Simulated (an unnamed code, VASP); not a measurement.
**One calculation of ZrH2, two programs**

INCAR

```
PREC     = Accurate       # precision mode
ENCUT    = 520            # plane-wave cutoff, eV
EDIFF    = 1E-7           # SCF threshold, eV
ISMEAR   = 0              # smearing method
SIGMA    = 0.1            # smearing width, eV
LREAL    = F              # projectors in reciprocal space
LASPH    = T              # aspherical terms in the spheres
NELM     = 80             # most SCF steps
ALGO     = Normal         # electronic algorithm
ISIF     = 2              # what is computed and relaxed
LWAVE    = F              # write WAVECAR
LCHARG   = T              # write CHGCAR
GGA      = PE             # functional
LELF     = T              # ELF
LVHAR    = T            
NBANDS   = 14             # bands
```

File KPOINTS:

```
regular mesh
0
Gamma
  6 6 6
```

Contents of POSCAR:

```
ZrH2
1.0
    0.0000000000      2.4092250000      2.4092250000
    2.4092250000      0.0000000000      2.4092250000
    2.4092250000      2.4092250000      0.0000000000
Zr H
1 2
Direct
    0.0000000000      0.0000000000      0.0000000000
    0.7500000000      0.7500000000      0.7500000000
    0.2500000000      0.2500000000      0.2500000000
```

Input for the unnamed code:

```yaml
crystal:
  lattice:
    - [0.0, 2.409225, 2.409225]
    - [2.409225, 0.0, 2.409225]
    - [2.409225, 2.409225, 0.0]
  atoms:
    - { symbol: Zr, position: [0.0, 0.0, 0.0] }
    - { symbol: H, position: [0.75, 0.75, 0.75] }
    - { symbol: H, position: [0.25, 0.25, 0.25] }
basis:
  ecutwfc: 420
kpoints:
  mp_grid: { grid: [6, 6, 6] }
hamiltonian:
  xc: pbe
scf:
  occupations: { method: gaussian, width: 0.1 }
output:
  forces: true
  stress: true
  eigenvalues: true
```

The cell is a database's computed one.

Alike in both runs: task single point; functional PBE; k mesh 6 × 6 × 6; occupations gaussian, width 0.1 eV; no spin polarisation.

|  | VASP | unnamed code |
| --- | --- | --- |
| version | VASP 6.6.1 | unnamed code |
| potentials or method | VASP PAW PBE potentials, release 64 (Zr_sv, H) | scalar-relativistic, plane waves, PAW |
| plane-wave cutoff (eV) | 520 | 420 |
| valence electrons in the cell | 14 | 14 |

```csv
,VASP,unnamed code,unnamed code less VASP
gap on the k mesh at the Fermi level (eV),none,none,-
pressure (GPa),-0.9,-0.9,+0.02
```

A gap of «none» marks a metal or a gap that the smearing closes.

Caveats: the k mesh is coarse (spacing up to 0.38 Å⁻¹), so the values aren't converged.

How long it took:

- unnamed code: 1.3 s of wall time on 1 thread (processor not recorded), started by `dft run input.yaml --threads 1 --pin off --max-ram 1331MiB --backend cpu --events-out ev --progress --plain --runs-dir out`.

Each run was timed once on a host shared with other jobs, which can slow it. A run may also have computed things that aren't shown. The unnamed code was a development build. These times show the scale of the cost.
